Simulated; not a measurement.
Crystal: LuSb.

```xyz
2
Lattice="0.0000 3.0393 3.0393 3.0393 0.0000 3.0393 3.0393 3.0393 0.0000" Properties=species:S:1:pos:R:3 pbc="T T T"
Lu    0.0000    0.0000    0.0000
Sb    3.0393    3.0393    3.0393
```

The cell is a database's computed one.

Base run:

* Program: an electronic-structure code
* Functional: r2SCAN
* Potentials or basis: all-electron LAPW, scalar-relativistic
* Cutoff: 221 eV
* Density cutoff: 882 eV
* Basis error allowed: 0.001 eV/atom
* k mesh: 8 × 8 × 8
* Occupations: fermi-dirac, width 0.05 eV
* Spin: no spin polarisation

Its results: pressure -0.1 GPa.

The run is repeated on the same cell with these changes: functional from r2SCAN to LDA. What comes out?

Pressure -4.6 GPa.

Not every run made on this cell is shown here.

Time and hardware: of two timed runs behind this, the shorter took 13 s of wall time and the longer 26 s, on one thread of Arm Neoverse V1 or Arm Neoverse V2. Shared hosts; development build.
